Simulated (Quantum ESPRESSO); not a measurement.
# Pb (Fm-3m) in Quantum ESPRESSO: a series of runs, part 2 of 3

Quantum ESPRESSO 7.5. Earlier steps stand in the parts before.

## 3. Band structure, LDA

The input, pw.in:

```
&CONTROL
  calculation = 'scf'
  prefix = 'pwscf'
  outdir = './tmp'
  pseudo_dir = './pseudo'
  tprnfor = .true.
  tstress = .true.
  disk_io = 'low'
/
&SYSTEM
  ibrav = 0
  A = 3.50020685
  nat = 1
  ntyp = 1
  ecutwfc = 56
  nbnd = 13
  occupations = 'smearing'
  smearing = 'fd'
  degauss = 0.00367493
/
&ELECTRONS
  conv_thr = 2d-10
  electron_maxstep = 120
  mixing_beta = 0.5
/
ATOMIC_SPECIES
Pb   207.2000 Pb.upf
CELL_PARAMETERS alat
   0.0000000000    0.7071067814    0.7071067814
   0.7071067814    0.0000000000    0.7071067814
   0.7071067814    0.7071067814    0.0000000000
ATOMIC_POSITIONS alat
Pb     0.0000000000    0.0000000000    0.0000000000
K_POINTS automatic
9 9 9 0 0 0
```

The input, bands.in:

```
&CONTROL
  calculation = 'bands'
  prefix = 'pwscf'
  outdir = './tmp'
  pseudo_dir = './pseudo'
  disk_io = 'low'
  verbosity = 'high'
/
&SYSTEM
  ibrav = 0
  A = 3.50020685
  nat = 1
  ntyp = 1
  ecutwfc = 56
  nbnd = 13
  occupations = 'smearing'
  smearing = 'fd'
  degauss = 0.00367493
/
&ELECTRONS
  conv_thr = 1d-08
  electron_maxstep = 120
  mixing_beta = 0.5
  diago_full_acc = .true.
/
ATOMIC_SPECIES
Pb   207.2000 Pb.upf
CELL_PARAMETERS alat
   0.0000000000    0.7071067814    0.7071067814
   0.7071067814    0.0000000000    0.7071067814
   0.7071067814    0.7071067814    0.0000000000
ATOMIC_POSITIONS alat
Pb     0.0000000000    0.0000000000    0.0000000000
K_POINTS crystal
60
 0.0000000000  0.0000000000  0.0000000000 1
 0.0625000000  0.0000000000  0.0625000000 1
 0.1250000000  0.0000000000  0.1250000000 1
 0.1875000000  0.0000000000  0.1875000000 1
 0.2500000000  0.0000000000  0.2500000000 1
 0.3125000000  0.0000000000  0.3125000000 1
 0.3750000000  0.0000000000  0.3750000000 1
 0.4375000000  0.0000000000  0.4375000000 1
 0.5000000000  0.0000000000  0.5000000000 1
 0.5000000000  0.0625000000  0.5625000000 1
 0.5000000000  0.1250000000  0.6250000000 1
 0.5000000000  0.1875000000  0.6875000000 1
 0.5000000000  0.2500000000  0.7500000000 1
 0.4375000000  0.3125000000  0.7500000000 1
 0.3750000000  0.3750000000  0.7500000000 1
 0.3375000000  0.3375000000  0.6750000000 1
 0.3000000000  0.3000000000  0.6000000000 1
 0.2625000000  0.2625000000  0.5250000000 1
 0.2250000000  0.2250000000  0.4500000000 1
 0.1875000000  0.1875000000  0.3750000000 1
 0.1500000000  0.1500000000  0.3000000000 1
 0.1125000000  0.1125000000  0.2250000000 1
 0.0750000000  0.0750000000  0.1500000000 1
 0.0375000000  0.0375000000  0.0750000000 1
 0.0000000000  0.0000000000  0.0000000000 1
 0.0625000000  0.0625000000  0.0625000000 1
 0.1250000000  0.1250000000  0.1250000000 1
 0.1875000000  0.1875000000  0.1875000000 1
 0.2500000000  0.2500000000  0.2500000000 1
 0.3125000000  0.3125000000  0.3125000000 1
 0.3750000000  0.3750000000  0.3750000000 1
 0.4375000000  0.4375000000  0.4375000000 1
 0.5000000000  0.5000000000  0.5000000000 1
 0.5250000000  0.4500000000  0.5250000000 1
 0.5500000000  0.4000000000  0.5500000000 1
 0.5750000000  0.3500000000  0.5750000000 1
 0.6000000000  0.3000000000  0.6000000000 1
 0.6250000000  0.2500000000  0.6250000000 1
 0.5833333333  0.2500000000  0.6666666667 1
 0.5416666667  0.2500000000  0.7083333333 1
 0.5000000000  0.2500000000  0.7500000000 1
 0.5000000000  0.2857142857  0.7142857143 1
 0.5000000000  0.3214285714  0.6785714286 1
 0.5000000000  0.3571428571  0.6428571429 1
 0.5000000000  0.3928571429  0.6071428571 1
 0.5000000000  0.4285714286  0.5714285714 1
 0.5000000000  0.4642857143  0.5357142857 1
 0.5000000000  0.5000000000  0.5000000000 1
 0.4821428571  0.4821428571  0.5357142857 1
 0.4642857143  0.4642857143  0.5714285714 1
 0.4464285714  0.4464285714  0.6071428571 1
 0.4285714286  0.4285714286  0.6428571429 1
 0.4107142857  0.4107142857  0.6785714286 1
 0.3928571429  0.3928571429  0.7142857143 1
 0.3750000000  0.3750000000  0.7500000000 1
 0.6250000000  0.2500000000  0.6250000000 1
 0.5937500000  0.1875000000  0.5937500000 1
 0.5625000000  0.1250000000  0.5625000000 1
 0.5312500000  0.0625000000  0.5312500000 1
 0.5000000000  0.0000000000  0.5000000000 1
```

Potentials or basis: PseudoDojo 0.4.1 SR LDA standard.

On the command line:

```
$ OMP_NUM_THREADS=1 pw.x -in pw.in > pw.out
$ OMP_NUM_THREADS=1 pw.x -in bands.in > bands.out
```

pw.out:

```text
This program is part of the open-source Quantum ESPRESSO suite
     for quantum simulation of materials; please cite
[... 9 lines left out ...]
     --------------------
     sticks:   dense  smooth     PW     G-vecs:    dense   smooth      PW
     Sum         673     673    211                11575    11575    1989

     Using Slab Decomposition

     bravais-lattice index     =            0
     lattice parameter (alat)  =       6.6144  a.u.
     unit-cell volume          =     204.6269 (a.u.)^3
     number of atoms/cell      =            1
     number of atomic types    =            1
     number of electrons       =        14.00
     number of Kohn-Sham states=           13
     kinetic-energy cutoff     =      56.0000  Ry
     charge density cutoff     =     224.0000  Ry
     scf convergence threshold =      2.0E-10
     mixing beta               =       0.5000
     number of iterations used =            8  plain     mixing
     Exchange-correlation= SLA  PW   NOGX NOGC
[... 133 lines left out ...]
     Davidson diagonalization with overlap
     ethr =  2.05E-11,  avg # of iterations =  1.0

     End of self-consistent calculation

          k = 0.0000 0.0000 0.0000 (  1459 PWs)   bands (ev):

    -5.9390  -5.9390  -5.9390  -5.7966  -5.7966  -0.7569  18.3819  18.3819
    18.3819  21.2219  22.4236  23.5833  23.5833
[... 168 lines left out ...]
    -5.9304  -5.9170  -5.8352  -5.7430  -5.6378   4.1254   9.2288  10.1768
    11.8442  21.3935  22.6034  23.5675  25.6295

     the Fermi energy is    10.8977 ev

!    total energy              =    -140.52420652 Ry
     estimated scf accuracy    <          1.0E-10 Ry
     smearing contrib. (-TS)   =      -0.00023606 Ry
     internal energy E=F+TS    =    -140.52397046 Ry

     The total energy is F=E-TS. E is the sum of the following terms:
     one-electron contribution =     -30.10112154 Ry
     hartree contribution      =      25.12960801 Ry
     xc contribution           =     -39.48533680 Ry
     ewald contribution        =     -96.06712013 Ry

     convergence has been achieved in   7 iterations

     Forces acting on atoms (cartesian axes, Ry/au):

     atom    1 type  1   force =     0.00000000    0.00000000    0.00000000

     Total force =     0.000000     Total SCF correction =     0.000000

     Computing stress (Cartesian axis) and pressure

          total   stress  (Ry/bohr**3)                   (kbar)     P=      -21.86
  -0.00014859  -0.00000000  -0.00000000          -21.86       -0.00       -0.00
  -0.00000000  -0.00014859  -0.00000000           -0.00      -21.86       -0.00
  -0.00000000  -0.00000000  -0.00014859           -0.00       -0.00      -21.86

=------------------------------------------------------------------------------=
   JOB DONE.
=------------------------------------------------------------------------------=
```

It took 14 s on 1 thread of Arm Neoverse V1, shared host; peak memory 0.09 GiB.

What came out:

```
Free energy            : -1911.9292 eV
Pressure               : -2.2 GPa
Band gap on the k mesh : none (metal or under the smearing width)
```

Levels at the corners of the path, in eV from the Fermi level:
| point | band 4 | band 5 | band 6 | band 7 | band 8 | band 9 | band 10 | band 11 |
| --- | --- | --- | --- | --- | --- | --- | --- | --- |
| Γ | -16.69 | -16.69 | -11.65 | 7.48 | 7.48 | 7.48 | 10.32 | 11.53 |
| X | -16.52 | -16.52 | -6.68 | -3.12 | 2.18 | 2.18 | 5.61 | 6.89 |
| W | -16.65 | -16.52 | -6.58 | -1.22 | -1.22 | 0.43 | 11.03 | 12.53 |
| K | -16.63 | -16.57 | -6.76 | -2.13 | -1.07 | 3.10 | 6.73 | 11.64 |
| Γ | -16.69 | -16.69 | -11.65 | 7.48 | 7.48 | 7.48 | 10.32 | 11.53 |
| L | -16.56 | -16.56 | -8.07 | -4.05 | 5.67 | 5.67 | 9.66 | 9.73 |
| U | -16.63 | -16.57 | -6.76 | -2.13 | -1.07 | 3.10 | 6.73 | 11.64 |
| W | -16.65 | -16.52 | -6.58 | -1.22 | -1.22 | 0.43 | 11.03 | 12.53 |
| L | -16.56 | -16.56 | -8.07 | -4.05 | 5.67 | 5.67 | 9.66 | 9.73 |
| K | -16.63 | -16.57 | -6.76 | -2.13 | -1.07 | 3.10 | 6.73 | 11.64 |
| U | -16.63 | -16.57 | -6.76 | -2.13 | -1.07 | 3.10 | 6.73 | 11.64 |
| X | -16.52 | -16.52 | -6.68 | -3.12 | 2.18 | 2.18 | 5.61 | 6.89 |

Caveat: spin-orbit coupling is left out, which moves the levels of the heavy elements.

## 4. Band structure, PBEsol

Changes to pw.in since step 3:

```diff
@@ -11,3 +11,2 @@
   ibrav = 0
-  A = 3.50020685
   nat = 1
@@ -27,7 +26,7 @@
 Pb   207.2000 Pb.upf
-CELL_PARAMETERS alat
-   0.0000000000    0.7071067814    0.7071067814
-   0.7071067814    0.0000000000    0.7071067814
-   0.7071067814    0.7071067814    0.0000000000
-ATOMIC_POSITIONS alat
+CELL_PARAMETERS angstrom
+   0.0000000000    2.4750200000    2.4750200000
+   2.4750200000    0.0000000000    2.4750200000
+   2.4750200000    2.4750200000    0.0000000000
+ATOMIC_POSITIONS angstrom
 Pb     0.0000000000    0.0000000000    0.0000000000
```

The input, pp_density.in:

```
&INPUTPP
  prefix = 'pwscf'
  outdir = './tmp'
  filplot = 'density.dat'
  plot_num = 0
/
&PLOT
  nfile = 1
  filepp(1) = 'density.dat'
  iflag = 3
  output_format = 6
  fileout = 'density.cube'
/
```

The input, pp_potential.in:

```
&INPUTPP
  prefix = 'pwscf'
  outdir = './tmp'
  filplot = 'potential.dat'
  plot_num = 11
/
&PLOT
  nfile = 1
  filepp(1) = 'potential.dat'
  iflag = 3
  output_format = 6
  fileout = 'potential.cube'
/
```

The input, pp_elf.in:

```
&INPUTPP
  prefix = 'pwscf'
  outdir = './tmp'
  filplot = 'elf.dat'
  plot_num = 8
/
&PLOT
  nfile = 1
  filepp(1) = 'elf.dat'
  iflag = 3
  output_format = 6
  fileout = 'elf.cube'
/
```

Changes to bands.in since step 3:

```diff
@@ -10,3 +10,2 @@
   ibrav = 0
-  A = 3.50020685
   nat = 1
@@ -27,7 +26,7 @@
 Pb   207.2000 Pb.upf
-CELL_PARAMETERS alat
-   0.0000000000    0.7071067814    0.7071067814
-   0.7071067814    0.0000000000    0.7071067814
-   0.7071067814    0.7071067814    0.0000000000
-ATOMIC_POSITIONS alat
+CELL_PARAMETERS angstrom
+   0.0000000000    2.4750200000    2.4750200000
+   2.4750200000    0.0000000000    2.4750200000
+   2.4750200000    2.4750200000    0.0000000000
+ATOMIC_POSITIONS angstrom
 Pb     0.0000000000    0.0000000000    0.0000000000
```

Potentials or basis: PseudoDojo 0.4.1 SR PBEsol standard.

On the command line:

```
$ OMP_NUM_THREADS=1 pw.x -in pw.in > pw.out
$ OMP_NUM_THREADS=1 pp.x -in pp_density.in > pp_density.out
$ OMP_NUM_THREADS=1 pp.x -in pp_potential.in > pp_potential.out
$ OMP_NUM_THREADS=1 pp.x -in pp_elf.in > pp_elf.out
$ OMP_NUM_THREADS=1 pw.x -in bands.in > bands.out
```

pw.out:

```text
This program is part of the open-source Quantum ESPRESSO suite
     for quantum simulation of materials; please cite
[... 9 lines left out ...]
     --------------------
     sticks:   dense  smooth     PW     G-vecs:    dense   smooth      PW
     Sum         673     673    211                11575    11575    1989

     Using Slab Decomposition

     bravais-lattice index     =            0
     lattice parameter (alat)  =       6.6144  a.u.
     unit-cell volume          =     204.6269 (a.u.)^3
     number of atoms/cell      =            1
     number of atomic types    =            1
     number of electrons       =        14.00
     number of Kohn-Sham states=           13
     kinetic-energy cutoff     =      56.0000  Ry
     charge density cutoff     =     224.0000  Ry
     scf convergence threshold =      2.0E-10
     mixing beta               =       0.5000
     number of iterations used =            8  plain     mixing
     Exchange-correlation= PBESOL
                           (   1   4  10   8   0   0   0)

     celldm(1)=   6.614432  celldm(2)=   0.000000  celldm(3)=   0.000000
     celldm(4)=   0.000000  celldm(5)=   0.000000  celldm(6)=   0.000000

     crystal axes: (cart. coord. in units of alat)
               a(1) = (   0.000000   0.707107   0.707107 )
               a(2) = (   0.707107   0.000000   0.707107 )
               a(3) = (   0.707107   0.707107   0.000000 )

     reciprocal axes: (cart. coord. in units 2 pi/alat)
               b(1) = ( -0.707107  0.707107  0.707107 )
               b(2) = (  0.707107 -0.707107  0.707107 )
               b(3) = (  0.707107  0.707107 -0.707107 )

     PseudoPot. # 1 for Pb read from file:
     Pb.upf
     Pseudo is Norm-conserving + core correction, Zval = 14.0
     Generated using ONCVPSP code by D. R. Hamann
     Using radial grid of 1678 points,  6 beta functions with:
                l(1) =   0
                l(2) =   0
                l(3) =   1
                l(4) =   1
                l(5) =   2
                l(6) =   2

     atomic species   valence    mass     pseudopotential
     Pb               14.00   207.20000     Pb( 1.00)

     48 Sym. Ops., with inversion, found

   Cartesian axes

     site n.     atom                  positions (alat units)
         1        Pb     tau(   1) = (   0.0000000   0.0000000   0.0000000  )

     number of k points=    35  Fermi-Dirac smearing, width (Ry)=  0.0037
                       cart. coord. in units 2pi/alat
        k(    1) = (   0.0000000   0.0000000   0.0000000), wk =   0.0027435
        k(    2) = (   0.0785674   0.0785674  -0.0785674), wk =   0.0219479
        k(    3) = (   0.1571348   0.1571348  -0.1571348), wk =   0.0219479
        k(    4) = (   0.2357023   0.2357023  -0.2357023), wk =   0.0219479
        k(    5) = (   0.3142697   0.3142697  -0.3142697), wk =   0.0219479
        k(    6) = (   0.1571348   0.0000000  -0.0000000), wk =   0.0164609
[... 27 lines left out ...]
        k(   34) = (  -0.0000000  -0.4714045   0.6285394), wk =   0.0658436
        k(   35) = (  -0.0785674  -0.3928371   0.7071068), wk =   0.0658436

     Dense  grid:    11575 G-vectors     FFT dimensions: (  32,  32,  32)

     Initial potential from superposition of free atoms

     starting charge      13.9981, renormalised to      14.0000
     Starting wfcs are    9 randomized atomic wfcs +    4 random wfcs

     Self-consistent Calculation

     iteration #  1     ecut=    56.00 Ry     beta= 0.50
     Davidson diagonalization with overlap
     ethr =  1.00E-02,  avg # of iterations =  4.8

     Threshold (ethr) on eigenvalues was too large:
     Diagonalizing with lowered threshold

     Davidson diagonalization with overlap
     ethr =  1.97E-05,  avg # of iterations =  7.3

     total energy              =    -140.54006662 Ry
     estimated scf accuracy    <       0.00278084 Ry

     iteration #  2     ecut=    56.00 Ry     beta= 0.50
     Davidson diagonalization with overlap
     ethr =  1.99E-05,  avg # of iterations =  2.0

     total energy              =    -140.54041130 Ry
     estimated scf accuracy    <       0.00018695 Ry

     iteration #  3     ecut=    56.00 Ry     beta= 0.50
     Davidson diagonalization with overlap
     ethr =  1.34E-06,  avg # of iterations =  3.8

     total energy              =    -140.54042963 Ry
     estimated scf accuracy    <       0.00002233 Ry
[... 19 lines left out ...]
     total energy              =    -140.54043085 Ry
     estimated scf accuracy    <          4.7E-09 Ry

     iteration #  7     ecut=    56.00 Ry     beta= 0.50
     Davidson diagonalization with overlap
     ethr =  3.33E-11,  avg # of iterations =  1.0

     total energy              =    -140.54043085 Ry
     estimated scf accuracy    <          2.9E-10 Ry

     iteration #  8     ecut=    56.00 Ry     beta= 0.50
     Davidson diagonalization with overlap
     ethr =  2.07E-12,  avg # of iterations =  2.0

     End of self-consistent calculation

          k = 0.0000 0.0000 0.0000 (  1459 PWs)   bands (ev):

    -5.7831  -5.7831  -5.7831  -5.6419  -5.6419  -0.5353  18.6550  18.6550
    18.6550  21.3073  22.5248  23.7135  23.7135

          k = 0.0786 0.0786-0.0786 (  1435 PWs)   bands (ev):

    -5.7838  -5.7666  -5.7666  -5.6420  -5.6420  -0.2976  16.2774  18.3663
    18.3663  20.8089  23.5686  24.2343  24.2343

          k = 0.1571 0.1571-0.1571 (  1429 PWs)   bands (ev):

    -5.7892  -5.7470  -5.7470  -5.6193  -5.6193   0.4140  12.8062  17.7648
    17.7648  20.3855  23.3048  23.9392  23.9392

          k = 0.2357 0.2357-0.2357 (  1441 PWs)   bands (ev):

    -5.8009  -5.7565  -5.7565  -5.5602  -5.5602   1.5559   9.6877  17.2014
    17.2014  20.2641  21.9516  22.9838  22.9838
[... 143 lines left out ...]
    -5.8929  -5.8214  -5.5644  -5.5233  -5.4830   4.1770   8.7584  12.1894
    12.5175  18.5153  19.5686  27.4391  29.6695

          k =-0.0000-0.4714 0.6285 (  1451 PWs)   bands (ev):

    -5.8471  -5.7748  -5.6026  -5.5748  -5.4844   4.5261   8.9245  10.4328
    12.7456  19.2324  22.0074  26.4319  26.6874

          k =-0.0786-0.3928 0.7071 (  1452 PWs)   bands (ev):

    -5.7754  -5.7617  -5.6802  -5.5888  -5.4837   4.4071   9.4078  10.3574
    12.0080  21.5503  22.7331  23.6985  25.7759

     the Fermi energy is    11.0841 ev

!    total energy              =    -140.54043085 Ry
     estimated scf accuracy    <          2.0E-11 Ry
     smearing contrib. (-TS)   =      -0.00022864 Ry
     internal energy E=F+TS    =    -140.54020221 Ry

     The total energy is F=E-TS. E is the sum of the following terms:
     one-electron contribution =     -29.98910316 Ry
     hartree contribution      =      25.14102085 Ry
     xc contribution           =     -39.62499978 Ry
     ewald contribution        =     -96.06712013 Ry

     convergence has been achieved in   8 iterations

     Forces acting on atoms (cartesian axes, Ry/au):

     atom    1 type  1   force =     0.00000000    0.00000000    0.00000000

     Total force =     0.000000     Total SCF correction =     0.000000

     Computing stress (Cartesian axis) and pressure

          total   stress  (Ry/bohr**3)                   (kbar)     P=       -5.98
  -0.00004063  -0.00000000  -0.00000000           -5.98       -0.00       -0.00
  -0.00000000  -0.00004063  -0.00000000           -0.00       -5.98       -0.00
  -0.00000000  -0.00000000  -0.00004063           -0.00       -0.00       -5.98

=------------------------------------------------------------------------------=
   JOB DONE.
=------------------------------------------------------------------------------=
```

Run time: 16 s. Hardware: 1 thread of Arm Neoverse V1, shared host; peak memory 0.09 GiB.

Results:

- Free energy: -1912.1500 eV
- Pressure: -0.6 GPa
- Band gap on the k mesh: none (metal or under the smearing width)

Levels at the corners of the path, in eV from the Fermi level:
| point | band 3 | band 4 | band 5 | band 6 | band 7 | band 8 | band 9 | band 10 | band 11 | band 12 |
| --- | --- | --- | --- | --- | --- | --- | --- | --- | --- | --- |
| Γ | -16.87 | -16.73 | -16.73 | -11.62 | 7.57 | 7.57 | 7.57 | 10.22 | 11.44 | 12.63 |
| X | -16.60 | -16.56 | -16.56 | -6.58 | -3.13 | 2.21 | 2.21 | 5.51 | 6.79 | 19.36 |
| W | -16.81 | -16.68 | -16.56 | -6.48 | -1.23 | -1.23 | 0.40 | 11.01 | 12.48 | 12.48 |
| K | -16.66 | -16.66 | -16.60 | -6.67 | -2.14 | -1.09 | 3.14 | 6.63 | 11.59 | 16.92 |
| Γ | -16.87 | -16.73 | -16.73 | -11.62 | 7.57 | 7.57 | 7.57 | 10.22 | 11.44 | 12.63 |
| L | -16.86 | -16.59 | -16.59 | -7.99 | -4.07 | 5.75 | 5.75 | 9.60 | 9.62 | 11.35 |
| U | -16.66 | -16.66 | -16.60 | -6.67 | -2.14 | -1.09 | 3.14 | 6.63 | 11.59 | 16.92 |
| W | -16.81 | -16.68 | -16.56 | -6.48 | -1.23 | -1.23 | 0.40 | 11.01 | 12.48 | 12.48 |
| L | -16.86 | -16.59 | -16.59 | -7.99 | -4.07 | 5.75 | 5.75 | 9.60 | 9.62 | 11.35 |
| K | -16.66 | -16.66 | -16.60 | -6.67 | -2.14 | -1.09 | 3.14 | 6.63 | 11.59 | 16.92 |
| U | -16.66 | -16.66 | -16.60 | -6.67 | -2.14 | -1.09 | 3.14 | 6.63 | 11.59 | 16.92 |
| X | -16.60 | -16.56 | -16.56 | -6.58 | -3.13 | 2.21 | 2.21 | 5.51 | 6.79 | 19.36 |

Caveat: spin-orbit coupling is left out, which moves the levels of the heavy elements.

(Part 2 of 3 ends here.)
